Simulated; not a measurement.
I need a reaction energy of CdSnF6 from CdF2 and SnF4. Use the program through its Python package. Level of theory (first run): PBE, PAW, cutoff 550 eV, 4×4×4 k-points, cold smearing of 0.02 eV.

`cdsnf6_reaction.py`
```python
"""Reaction energy of CdSnF6 from CdF2 and SnF4, after relaxing atoms and volume at fixed cell shape."""

from collections import Counter

import dft as az
import numpy as np
from pymatgen.analysis.reaction_calculator import ComputedReaction
from pymatgen.entries.computed_entries import ComputedEntry

PHASES = {
    "CdSnF6 R-3": (
        [(2.685, 1.550185, 4.823333), (-2.685, 1.550185, 4.823333), (0.0, -3.100371, 4.823333)],
        [
            ("Cd", (0.5, 0.5, 0.5)),
            ("Sn", (0.0, 0.0, 0.0)),
            ("F", (0.421, 0.809, 0.019)),
            ("F", (0.019, 0.421, 0.809)),
            ("F", (0.809, 0.019, 0.421)),
            ("F", (0.579, 0.191, 0.981)),
            ("F", (0.981, 0.579, 0.191)),
            ("F", (0.191, 0.981, 0.579)),
        ],
    ),
    "CdF2 Fm-3m": (
        [(0.0, 2.694, 2.694), (2.694, 0.0, 2.694), (2.694, 2.694, 0.0)],
        [
            ("Cd", (0.0, 0.0, 0.0)),
            ("F", (0.25, 0.25, 0.25)),
            ("F", (0.75, 0.75, 0.75)),
        ],
    ),
    "SnF4 I4/mmm": (
        [(-2.025, 2.025, 3.965), (2.025, -2.025, 3.965), (2.025, 2.025, -3.965)],
        [
            ("Sn", (0.0, 0.0, 0.0)),
            ("F", (0.237, 0.237, 0.0)),
            ("F", (0.763, 0.763, 0.0)),
            ("F", (0.5, 0.0, 0.5)),
            ("F", (0.0, 0.5, 0.5)),
        ],
    ),
}


def build(vectors, sites):
    crystal = az.Crystal(lattice=az.Lattice.of(vectors))
    for symbol, position in sites:
        crystal = crystal.atom(symbol, position)
    return crystal


def run_phase(name, crystal):
    calc = (
        crystal.calculation()
        .basis(550)  # cutoff of the orbital basis
        .functional("pbe")
        .kpoints(spacing=0.4)  # symmetry reduces this mesh to its irreducible points
        .occupations("cold", width=0.02)  # fractional filling near the Fermi level
        .stress()  # positive in compression
    )
    calc = calc.relax(force_tolerance=0.02, max_steps=40, fix_cell=["shape"])
    return calc.run()


def counts(outcome):
    return Counter(site.symbol for site in outcome.lattice.sites)


def volume_per_atom(outcome):
    return abs(np.linalg.det(outcome.lattice.cell_ang)) / len(outcome.lattice.sites)


def main() -> None:
    phases = {name: build(*cell) for name, cell in PHASES.items()}

    done = {name: run_phase(name, crystal) for name, crystal in phases.items()}

    entry = {name: ComputedEntry(dict(counts(o)), o.report["energy_sigma0_ev"]) for name, o in done.items()}
    reaction = ComputedReaction([entry["CdF2 Fm-3m"], entry["SnF4 I4/mmm"]], [entry["CdSnF6 R-3"]])
    reaction.normalize_to(entry["CdSnF6 R-3"].composition.reduced_composition)
    print(reaction)
    print("energy per formula unit of the product:", round(reaction.calculated_reaction_energy, 4), "eV")
    for name, o in done.items():
        print(f"  {name:18s} {volume_per_atom(o):7.3f} A^3/atom")


if __name__ == "__main__":
    main()
```

Running `python cdsnf6_reaction.py` prints:
```text
CdF2 + SnF4 -> CdSnF6
energy per formula unit of the product: -0.7827 eV
  CdSnF6 R-3          16.711 A^3/atom
  CdF2 Fm-3m          13.717 A^3/atom
  SnF4 I4/mmm         14.209 A^3/atom
```

Reading the output:
- Atoms and volume are relaxed with the cell's shape held, which in cells of lower than cubic symmetry can hide stresses and shift volumes.
- The cells come from databases of deposited and of computed structures, and not all need be stable phases.
- The reactants and the product are the structures named, not necessarily the lowest of each compound, so sign and change of volume hang on that choice. A semilocal functional's error on such energies is often 0.05 to 0.1 eV an atom, and 0.1 to 0.3 eV against gases such as O2 or F2.
- Hardware and time: 69 s on 1 thread of Arm Neoverse V2, with other jobs on the host, peak memory 0.69 GiB.

(Lines on the test bed's own set-up are left out of the output.)
